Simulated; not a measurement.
## Structures of MoN$_{2}$: which is lowest?

Plane-wave DFT with scalar-relativistic PAW potentials, cutoff 420 eV, Γ-centred meshes chosen by cell and gap, Gaussian smearing with energies taken to zero width. Every cell was relaxed (cell and atoms) in a run of its own, within the symmetry of its start. Functional: PBEsol.

Relaxed structures (starts from databases or built by putting these elements on another compound's sites):
A. Cmc2_1, 6 atoms in the computed cell, a = 2.834 Å, b = 9.058 Å, c = 4.129 Å; sites (symmetry × multiplicity) Mo m.. × 4, N m.. × 4 + m.. × 4; start: built
B. P4/mbm, 6 atoms in the computed cell, a = 4.287 Å, c = 2.728 Å; sites (symmetry × multiplicity) Mo 4/m.. × 2, N m.2m × 4; start: database
C. C2/m, 6 atoms in the computed cell, a = 10.798 Å, b = 3.504 Å, c = 3.718 Å, β = 99.8°; sites (symmetry × multiplicity) Mo m × 4, N m × 4 + m × 4; start: database

Q: Rank them by energy. Could pressure change the order?

A:
```tsv
structure	group	E − E(lowest) (meV/atom)	V (Å³/atom)	gap on mesh (eV)
A	Cmc2_1	0.0	8.83	0.00
B	P4/mbm	74	8.36	0.00
C	C2/m	168	11.55	0.00
```

A is lowest, 74 meV/atom under B. B is denser by 0.48 Å³/atom, so pressure favours it: ΔE/ΔV, with ΔE in eV and 1 eV/Å³ = 160.2 GPa, gives about 25 GPa for equal enthalpy if both cells were rigid; at such pressures compression changes ΔV much, so this is a scale only. Other structures may lie lower than all of these, and vibrations aren't counted.

Run times: 3 timed runs behind this (PBEsol cell relaxation; inputs of 6 atoms) took 68 s to 6.2 min of wall time each, on one thread of AMD EPYC 9R45 (Zen 5) or Arm Neoverse V1. Launch command: `dft run input.yaml --threads 1 --pin off --max-ram 2560MiB --backend cpu --events-out ev --progress --plain --runs-dir out`. The hosts were shared, and the program was a development build.
